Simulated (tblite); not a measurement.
# GFN1-xTB (tblite) on PbSe (Clausthalite): a test of settings

Aim: start from a run with usual settings and see what each changed setting does to the results.

Computed with tblite 0.8.0 (GFN1-xTB (tblite), atoms fixed, no spin polarisation, unless a step's input says otherwise).

### Step 1. The structure to begin with

Symmetry: Fm-3m, No. 225, cubic system. Conventional cell: a = 6.139 Å, b = 6.139 Å, c = 6.139 Å, α = 90.00°, β = 90.00°, γ = 90.00°. Pb (site symmetry m-3m) is surrounded by 6 Se at 3.07 Å. Se (site symmetry m-3m) has 6 Pb at 3.07 Å as nearest neighbours.

As a file:

```cif
data_structure
_symmetry_space_group_name_H-M 'Fm-3m'
_symmetry_Int_Tables_number 225
_cell_length_a 6.1394
_cell_length_b 6.1394
_cell_length_c 6.1394
_cell_angle_alpha 90.000
_cell_angle_beta 90.000
_cell_angle_gamma 90.000
_cell_volume 231.41
loop_
_atom_site_label
_atom_site_type_symbol
_atom_site_symmetry_multiplicity
_atom_site_Wyckoff_symbol
_atom_site_fract_x
_atom_site_fract_y
_atom_site_fract_z
_atom_site_occupancy
Pb1 Pb 4 a 0.00000 0.00000 0.00000 1
Se1 Se 4 b 0.50000 0.00000 0.00000 1
```

### Step 2. The reference run

run.py

```python
import json
from ase import Atoms
from ase.build import make_supercell
from ase.units import Bohr, GPa, Hartree
from tblite.interface import Calculator

atoms = Atoms(['Pb', 'Se'],
              cell=[[-0.0, 3.069689, 3.069689], [3.069689, -0.0, 3.069689], [3.069689, 3.069689, -0.0]],
              scaled_positions=[[-0.0, -0.0, -0.0], [0.5, 0.5, 0.5]],
              pbc=True)
cluster = make_supercell(atoms, [[-2, 2, 2], [2, -2, 2], [2, 2, -2]])
calc = Calculator('GFN1-xTB', cluster.numbers, cluster.positions / Bohr, lattice=cluster.cell[:] / Bohr, periodic=cluster.pbc)
calc.set('temperature', 0.02 / Hartree)
calc.set('max-iter', 150)
res = calc.singlepoint()
levels = res.get('orbital-energies') * Hartree
nv = round(res.get('orbital-occupations').sum() / 2)
cells = len(cluster) // len(atoms)
out = {'energy_per_cell': res.get('energy') * Hartree / cells, 'homo': levels[nv - 1], 'lumo': levels[nv],
       'stress': (-res.get('virial') * Hartree / cluster.get_volume() / GPa).tolist(), 'charges': res.get('charges')[:len(atoms)].tolist(), 'electrons': 2 * nv / cells}
json.dump(out, open('results.json', 'w'))
for key, value in out.items():
    print(key, value)
```

On the command line:

```console
$ python run.py
```

The log of the run:

```text
------------------------------------------------------------
  cycle        total energy    energy error   density error
------------------------------------------------------------
      1     -154.0585189617  -1.5352408E+02   8.0359605E-01
      2     -149.5940022048   4.4645168E+00   9.3002349E-01
      3     -160.0538705077  -1.0459868E+01   3.3324805E-01
      4     -161.3637990089  -1.3099285E+00   5.6439604E-02
      5     -161.3616020510   2.1969579E-03   5.9444928E-02
      6     -161.4103480303  -4.8745979E-02   1.0038645E-02
      7     -161.4116719229  -1.3238926E-03   1.1859630E-03
      8     -161.4116489037   2.3019212E-05   2.2786667E-03
      9     -161.4117141931  -6.5289397E-05   5.6884426E-04
     10     -161.4117177757  -3.5826010E-06   2.2810885E-04
     11     -161.4117184667  -6.9102407E-07   1.7511502E-05
------------------------------------------------------------

 total:                                   1.027 sec
energy_per_cell -137.2573931267041
homo -8.625514477468004
lumo -8.550509275566759
stress [[-5.326115245924599, -5.338939684890953e-14, 3.9411183272303136e-14], [-5.3380172620662264e-14, -5.3261152459246235, -1.6231412562798653e-14], [3.9400670637663306e-14, -1.624447267152298e-14, -5.3261152459246155]]
charges [0.30445189189069644, -0.3044458590897764]
electrons 10.0
```

It took 1.5 s on 1 thread of Arm Neoverse V2, shared host; peak memory 0.12 GiB.

Gap 0.08 eV; pressure -5.3 GPa. The 64 atoms of the cluster fold only a few k-points onto the zone centre, so gap and energy may not be converged in the cluster's size.

### Step 3. Change: method = IPEA1-xTB

run.py: that of step 2 with these lines changed.

```diff
@@ -11,3 +11,3 @@
 cluster = make_supercell(atoms, [[-2, 2, 2], [2, -2, 2], [2, 2, -2]])
-calc = Calculator('GFN1-xTB', cluster.numbers, cluster.positions / Bohr, lattice=cluster.cell[:] / Bohr, periodic=cluster.pbc)
+calc = Calculator('IPEA1-xTB', cluster.numbers, cluster.positions / Bohr, lattice=cluster.cell[:] / Bohr, periodic=cluster.pbc)
 calc.set('temperature', 0.02 / Hartree)
```

On the command line:

```console
$ python run.py
```

The log of the run:

```text
------------------------------------------------------------
  cycle        total energy    energy error   density error
------------------------------------------------------------
      1     -151.2719419151  -1.5075065E+02   6.5553821E-01
      2     -155.6166358260  -4.3446939E+00   7.6533019E-02
      3     -155.7618423618  -1.4520654E-01   6.7008885E-02
      4     -155.7650033750  -3.1610132E-03   1.7222299E-02
      5     -155.7652286669  -2.2529189E-04   1.1285867E-02
      6     -155.7656509855  -4.2231852E-04   3.6815941E-03
      7     -155.7656893060  -3.8320499E-05   4.2892914E-04
      8     -155.7656897030  -3.9707652E-07   2.9906830E-04
      9     -155.7656900568  -3.5375513E-07   1.0822381E-06
------------------------------------------------------------

 total:                                   0.939 sec
energy_per_cell -132.45626004647576
homo -6.940204993630752
lumo -6.754939963427628
stress [[-5.167251200342749, 1.647026235507043e-14, 6.623159904675176e-15], [1.64306500103709e-14, -5.167251200342731, -9.78229083216794e-15], [6.606618644822012e-15, -9.772924241609886e-15, -5.167251200342728]]
charges [0.461747364939586, -0.46174736493661733]
electrons 10.0
```

It took 1.4 s on 1 thread of Arm Neoverse V2, shared host; peak memory 0.12 GiB.

Totals of another method or basis aren't compared here.

### Step 4. Change: temperature = 0.001

run.py: that of step 3 with these lines changed.

```diff
@@ -11,4 +11,4 @@
 cluster = make_supercell(atoms, [[-2, 2, 2], [2, -2, 2], [2, 2, -2]])
-calc = Calculator('IPEA1-xTB', cluster.numbers, cluster.positions / Bohr, lattice=cluster.cell[:] / Bohr, periodic=cluster.pbc)
-calc.set('temperature', 0.02 / Hartree)
+calc = Calculator('GFN1-xTB', cluster.numbers, cluster.positions / Bohr, lattice=cluster.cell[:] / Bohr, periodic=cluster.pbc)
+calc.set('temperature', 0.001 / Hartree)
 calc.set('max-iter', 150)
```

On the command line:

```console
$ python run.py
```

The log of the run:

```text
------------------------------------------------------------
  cycle        total energy    energy error   density error
------------------------------------------------------------
      1     -154.0585189617  -1.5352408E+02   8.0359605E-01
      2     -150.1017438159   3.9567751E+00   9.1129898E-01
      3     -160.1025915534  -1.0000848E+01   3.2694849E-01
      4     -161.3488961255  -1.2463046E+00   6.5288975E-02
      5     -161.3557736426  -6.8775172E-03   6.3006598E-02
      6     -161.4059758121  -5.0202169E-02   1.6036098E-02
      7     -161.4068237349  -8.4792287E-04   1.3477478E-02
      8     -161.4074839593  -6.6022434E-04   1.1151360E-02
      9     -161.4088875095  -1.4035502E-03   5.1799259E-04
     10     -161.4088905271  -3.0176627E-06   1.4077197E-04
     11     -161.4088906322  -1.0507532E-07   9.6777549E-05
     12     -161.4088907314  -9.9208108E-08   5.0902651E-06
------------------------------------------------------------

 total:                                   1.061 sec
energy_per_cell -137.25498854555423
homo -8.542373769160479
lumo -8.526365872963941
stress [[-5.535374614623341, 1.1857746796237687e-14, -2.518299787421311e-15], [1.1844628895010943e-14, -5.5353746146233584, 7.452019838570158e-15], [-2.528940082593703e-15, 7.449174291883263e-15, -5.535374614623396]]
charges [0.2990660292847154, -0.2990509433866119]
electrons 10.0
```

Run time: 1.6 s. Hardware: 1 thread of Arm Neoverse V2, shared host; peak memory 0.12 GiB.

Against the reference run the gap moves by -0.06 eV and the energy by +1.2 meV/atom.

### Step 5. Change: mixer-damping = 0.1

run.py: that of step 4 with these lines changed.

```diff
@@ -12,4 +12,5 @@
 calc = Calculator('GFN1-xTB', cluster.numbers, cluster.positions / Bohr, lattice=cluster.cell[:] / Bohr, periodic=cluster.pbc)
-calc.set('temperature', 0.001 / Hartree)
+calc.set('temperature', 0.02 / Hartree)
 calc.set('max-iter', 150)
+calc.set('mixer-damping', 0.1)
 res = calc.singlepoint()
```

On the command line:

```console
$ python run.py
```

The log of the run:

```text
------------------------------------------------------------
  cycle        total energy    energy error   density error
------------------------------------------------------------
      1     -154.0585189617  -1.5352408E+02   8.0359605E-01
      2     -157.6233937391  -3.5648748E+00   5.6856127E-01
      3     -156.8463051236   7.7708862E-01   5.7303065E-01
      4     -160.2801006690  -3.4337955E+00   3.0584183E-01
      5     -160.8210682370  -5.4096757E-01   2.1761047E-01
      6     -161.4072211277  -5.8615289E-01   1.7041217E-02
      7     -160.8423792706   5.6484186E-01   2.1245048E-01
      8     -161.3031924634  -4.6081319E-01   9.4129823E-02
      9     -161.2516305693   5.1561894E-02   1.1363221E-01
     10     -161.4064479258  -1.5481736E-01   2.0678772E-02
     11     -161.4029316079   3.5163179E-03   2.5860323E-02
     12     -161.4097563312  -6.8247233E-03   1.2047877E-02
     13     -161.4076860211   2.0703102E-03   1.7458433E-02
     14     -161.4116977558  -4.0117347E-03   1.1774326E-03
     15     -161.4116516337   4.6122138E-05   2.2361549E-03
     16     -161.4117009222  -4.9288507E-05   1.1534747E-03
     17     -161.4117153787  -1.4456488E-05   4.8435653E-04
     18     -161.4117181525  -2.7738524E-06   1.5526357E-04
     19     -161.4117184361  -2.8353097E-07   5.1131176E-05
     20     -161.4117184691  -3.3027106E-08   1.0413452E-05
------------------------------------------------------------

 total:                                   1.294 sec
energy_per_cell -137.2573931287072
homo -8.625533518296562
lumo -8.550518569601726
stress [[-5.326211915821931, -6.5126038180428845e-15, 6.622570487519783e-15], [-6.4950812433024774e-15, -5.326211915821968, 2.1104661356312425e-14], [6.632229218702991e-15, 2.1105899938729275e-14, -5.326211915821989]]
charges [0.3044451613220758, -0.3044356651762769]
electrons 10.0
```

It took 1.8 s on 1 thread of Arm Neoverse V2, shared host; peak memory 0.12 GiB.

Against the reference run the gap moves by 0.00 eV and the energy by 0.0 meV/atom.

### Step 6. Change: charge = -2.0

run.py: that of step 5 with these lines changed.

```diff
@@ -11,6 +11,5 @@
 cluster = make_supercell(atoms, [[-2, 2, 2], [2, -2, 2], [2, 2, -2]])
-calc = Calculator('GFN1-xTB', cluster.numbers, cluster.positions / Bohr, lattice=cluster.cell[:] / Bohr, periodic=cluster.pbc)
+calc = Calculator('GFN1-xTB', cluster.numbers, cluster.positions / Bohr, lattice=cluster.cell[:] / Bohr, charge=-2.0, periodic=cluster.pbc)
 calc.set('temperature', 0.02 / Hartree)
 calc.set('max-iter', 150)
-calc.set('mixer-damping', 0.1)
 res = calc.singlepoint()
```

On the command line:

```console
$ python run.py
```

The log of the run:

```text
------------------------------------------------------------
  cycle        total energy    energy error   density error
------------------------------------------------------------
      1     -155.2194303555  -1.5468499E+02   8.0286328E-01
      2     -153.8652698316   1.3541605E+00   7.8202437E-01
      3     -160.9067894890  -7.0415197E+00   3.1762131E-01
      4     -161.9411342167  -1.0343447E+00   7.0867720E-02
      5     -161.9530988993  -1.1964683E-02   6.9796373E-02
      6     -162.0001616926  -4.7062793E-02   3.4890743E-02
      7     -162.0157157761  -1.5554083E-02   5.9546995E-03
      8     -162.0161121628  -3.9638666E-04   2.2282850E-03
      9     -162.0161867321  -7.4569301E-05   6.3135025E-04
     10     -162.0161912623  -4.5302076E-06   2.2919583E-04
     11     -162.0161919380  -6.7574186E-07   2.8078585E-05
     12     -162.0161919460  -7.9690494E-09   1.3044211E-05
------------------------------------------------------------

 total:                                   1.070 sec
energy_per_cell -137.77141066377024
homo -7.863212208862706
lumo -7.863212208862654
stress [[-4.2121987190896855, 1.0614404432986611e-13, -7.177824947080167e-14], [1.0613896902081514e-13, -4.21219871908969, 8.324079444894881e-14], [-7.179897666750776e-14, 8.325020439020482e-14, -4.212198719089709]]
charges [0.31062636317518666, -0.37311748717667315]
electrons 10.0625
```

It took 1.6 s on 1 thread of Arm Neoverse V2, shared host; peak memory 0.12 GiB.

A charged periodic cell is another system, so nothing is compared.

### Step 7. Change: cluster = 1x1x1

run.py: that of step 6 with these lines changed.

```diff
@@ -10,4 +10,4 @@
               pbc=True)
-cluster = make_supercell(atoms, [[-2, 2, 2], [2, -2, 2], [2, 2, -2]])
-calc = Calculator('GFN1-xTB', cluster.numbers, cluster.positions / Bohr, lattice=cluster.cell[:] / Bohr, charge=-2.0, periodic=cluster.pbc)
+cluster = make_supercell(atoms, [[-1, 1, 1], [1, -1, 1], [1, 1, -1]])
+calc = Calculator('GFN1-xTB', cluster.numbers, cluster.positions / Bohr, lattice=cluster.cell[:] / Bohr, periodic=cluster.pbc)
 calc.set('temperature', 0.02 / Hartree)
```

On the command line:

```console
$ python run.py
```

The log of the run:

```text
------------------------------------------------------------
  cycle        total energy    energy error   density error
------------------------------------------------------------
      1     -20.68740317298  -2.0620598E+01   4.5352461E-01
      2     -20.83031355852  -1.4291039E-01   3.0431786E-01
      3     -20.97974801662  -1.4943446E-01   3.6986968E-02
      4     -20.98082751341  -1.0794968E-03   1.4905429E-02
      5     -20.98120526838  -3.7775497E-04   1.3139552E-04
      6     -20.98120528860  -2.0217989E-08   2.3388094E-06
------------------------------------------------------------

 total:                                   0.061 sec
energy_per_cell -142.73191909112623
homo -10.711117420433451
lumo -1.6243310341702863
stress [[-23.91060885812161, -2.765037609911338e-15, -5.797353232033807e-15], [-2.6643940349477517e-15, -23.9106088581216, 1.0972849572812719e-14], [-5.81701989272737e-15, 1.0986295992308202e-14, -23.910608858121712]]
charges [0.17374114878746494, -0.17374114878745728]
electrons 10.0
```

Run time: 0.56 s. Hardware: 1 thread of Arm Neoverse V2, shared host; peak memory 0.095 GiB.

Against the reference run the gap moves by +9.01 eV and the energy by -2737.3 meV/atom. One cell at the zone centre alone can't describe the crystal.

### Step 8. Results

| change | ends | gap (eV) | energy (meV/atom) | pressure (GPa) | time |
| --- | --- | --- | --- | --- | --- |
| none | converged | 0.08 | 0 | -5.3 | 1.5 s |
| method = IPEA1-xTB | converged | +0.11 | – | +0.2 | 1.4 s |
| temperature = 0.001 | converged | -0.06 | +1.2 | -0.2 | 1.6 s |
| mixer-damping = 0.1 | converged | 0.00 | 0.0 | 0.0 | 1.8 s |
| charge = -2.0 | converged | – | – | – | 1.6 s |
| cluster = 1x1x1 | converged | +9.01 | -2737.3 | -18.6 | 0.56 s |

The first row holds values, the others changes from it. Keys are the program's: temperature in eV (tblite) or K (CP2K), cutoffs in Ry, CUTOFP in Å. Among the numerical settings, cluster = 1x1x1 moves the energy most (-2737.3 meV/atom). The changed runs test settings; they are no properties of the crystal.
